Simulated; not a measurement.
AlAs with Zr replacing Al: gradients before and after relaxing the atoms

Start: a supercell of AlAs (zinc blende type, F-43m) built from a COD entry, with all atoms left at the host's positions.

Space group F-43m (No. 216); a = 16.9824 Å.

| site | Wyckoff | site symmetry | x | y | z |
| --- | --- | --- | --- | --- | --- |
| Zr | 4a | -43m | 0.0000 | 0.0000 | 0.0000 |
| Al2 | 48h | ..m | 0.1667 | 0.0000 | 0.1667 |
| Al5 | 16e | .3m | 0.3333 | 0.8333 | 0.1667 |
| Al9 | 16e | .3m | 0.6667 | 0.6667 | 0.3333 |
| Al15 | 24f | 2.mm | 0.5000 | 0.6667 | 0.5000 |
| As28 | 16e | .3m | 0.0833 | 0.9167 | 0.0833 |
| As29 | 24g | 2.mm | 0.2500 | 0.9167 | 0.2500 |
| As33 | 48h | ..m | 0.5833 | 0.7500 | 0.4167 |
| As41 | 16e | .3m | 0.4167 | 0.5833 | 0.4167 |
| As54 | 4c | -43m | 0.7500 | 0.2500 | 0.7500 |

One atom of each set is listed; the run and its k-mesh use a cell of 54 atoms with edges of 12.01, 12.01, 12.01 Å.

The numbers come from a DFT calculation (PBE, plane waves and PAW, scalar-relativistic, 420 eV cutoff, Γ-centred 2×2×2 k-points, Fermi–Dirac smearing 0.01 eV, cell charge +1).

The largest force at the start is 1.7 eV/Å. Relaxing the ions at fixed cell moves them by 0.129 Å at most (atom 28, As) and 0.044 Å rms.

```json
{"site": "Zr", "moved (Å)": "0.000", "first shell before": "4 As at 2.45 Å", "first shell after": "4 As at 2.58 Å", "V_zz before (10²¹ V/m²)": "0.00", "η before": "–"}
{"site": "Al2", "moved (Å)": "0.053", "first shell before": "4 As at 2.45 Å", "first shell after": "4 As at 2.44–2.46 Å", "V_zz before (10²¹ V/m²)": "0.77", "η before": "0.07"}
{"site": "Al5", "moved (Å)": "0.014", "first shell before": "4 As at 2.45 Å", "first shell after": "4 As at 2.44–2.45 Å", "V_zz before (10²¹ V/m²)": "-0.094", "η before": "0.00"}
{"site": "Al9", "moved (Å)": "0.004", "first shell before": "4 As at 2.45 Å", "first shell after": "4 As at 2.45 Å", "V_zz before (10²¹ V/m²)": "-0.11", "η before": "0.00"}
{"site": "Al15", "moved (Å)": "0.008", "first shell before": "4 As at 2.45 Å", "first shell after": "4 As at 2.45 Å", "V_zz before (10²¹ V/m²)": "-0.070", "η before": "0.90"}
{"site": "As28", "moved (Å)": "0.129", "first shell before": "1 Zr at 2.45 Å, 3 Al at 2.45 Å", "first shell after": "3 Al at 2.46 Å, 1 Zr at 2.58 Å", "V_zz before (10²¹ V/m²)": "-10.21", "η before": "0.00"}
{"site": "As29", "moved (Å)": "0.012", "first shell before": "4 Al at 2.45 Å", "first shell after": "4 Al at 2.44–2.45 Å", "V_zz before (10²¹ V/m²)": "2.21", "η before": "0.32"}
{"site": "As33", "moved (Å)": "0.009", "first shell before": "4 Al at 2.45 Å", "first shell after": "4 Al at 2.44–2.45 Å", "V_zz before (10²¹ V/m²)": "-0.99", "η before": "0.02"}
{"site": "As41", "moved (Å)": "0.004", "first shell before": "4 Al at 2.45 Å", "first shell after": "4 Al at 2.44–2.45 Å", "V_zz before (10²¹ V/m²)": "-0.031", "η before": "0.00"}
```

Task: How do the gradients change?

Result: 

```
site  V_zz after  η after  change of V_zz
  Zr        0.00        –            0.00
 Al2        0.96     0.17           +0.19
 Al5       -0.20     0.00           -0.10
 Al9      -0.092     0.00           +0.02
Al15       -0.11     0.77           -0.04
As28       -8.08     0.00           +2.13
As29       -0.62     0.86               –
As33        0.54     0.64               –
As41       0.034     0.00           +0.07
```

The largest change of V_zz along a kept axis is on As28, from -10.21 to -8.08. In per cent, |V_zz| changes by +24 on Al, -21 on As (all sites that start above 0.5, bar those whose gradient vanishes or changes sign or whose main axis turns by over 40°). V_zz changes sign on As41 (same axis). On As29, As33 the largest principal value lies along another axis in the second run, so the two V_zz can't be compared directly. Other sites without a gradient aren't listed.

The defect repeats with the cell of 54 atoms, so it feels its images: sites between two images don't show the values beside a lone defect, and zeros or small values of η there can come from the images' arrangement. A uniform background compensates the cell's charge.
Before: Without spin–orbit coupling (the program notes it for Zr) the gradients can shift by some per cent, and by up to a factor of two, as the program warns. The neighbours have not yet relaxed around the defect (largest force 1.7 eV/Å), so a real crystal will differ.
After: The relaxation keeps the site symmetry -43m of the start, so the impurity can't leave its site; a start off the site could end lower. Without spin–orbit coupling (the program notes it for Zr) the gradients can shift by some per cent, and by up to a factor of two, as the program warns.

Run times: of two timed runs behind this (inputs of 54 atoms), the shorter took 54 s of wall time and the longer 2.1 min, on 4 threads of Arm Neoverse V1. Launch command: `dft run input.yaml --threads 4 --pin off --max-ram 8192MiB --backend cpu --events-out ev --progress --plain --runs-dir out`. The machines were shared, and the program was a development build.
